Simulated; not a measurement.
Superlattices of relaxed bulk Au (Fm-3m, 17.03 Å³/atom, gap on the mesh 0.00 eV) and Pd in the same structure; m/n counts planes of the exchanged element, first for Au. Cell and atoms are relaxed, and the formation energy counts from both relaxed end members.

Computed with DFT PBEsol, scalar-relativistic, plane waves, PAW.

Plane waves to 420 eV, a k mesh through Γ of 12×12×4 on the computed 6-atom cell and Gaussian smearing (0.10 eV); no spin polarisation.

Start (5/1 along [001]):

```
CELL_PARAMETERS angstrom
2.86303 0.00000 0.00000
0.00000 2.86303 0.00000
0.00000 0.00000 12.14680
ATOMIC_POSITIONS crystal
Au 0.00000 0.00000 0.00000
Au 0.50000 0.50000 0.16667
Au 0.00000 0.00000 0.33333
Au 0.50000 0.50000 0.50000
Au 0.00000 0.00000 0.66667
Pd 0.50000 0.50000 0.83333
```

Question: Relax it.

Answer: The free energy falls by 11 meV/atom.

| Item | Value |
| --- | --- |
| formation energy (meV/atom) | -39.5 |
| volume (Å³/atom) | 16.57 |
| gap on the mesh (eV) | 0 |

Relaxed structure:
```xyz
6
Lattice="2.8897 0.0000 0.0000 0.0000 2.8897 0.0000 0.0000 0.0000 11.9073" Properties=species:S:1:pos:R:3 pbc="T T T"
Au    0.0000    0.0000   -0.0898
Au    1.4449    1.4449    1.9341
Au    0.0000    0.0000    3.9691
Au    1.4449    1.4449    6.0042
Au    0.0000    0.0000    8.0280
Pd    1.4449    1.4449    9.9228
```

Spin-orbit coupling is left out, which matters for the bands of heavy elements.

Small energy differences in metals hang on the k mesh (about 10 mJ/m² or 1 to 2 meV/atom on the mesh of the relaxation).

It took 88 s on 2 threads of Intel(R) Xeon(R) Platinum 8375C CPU @ 2.90GHz (Ice Lake), on a shared host, peak memory 0.72 GiB.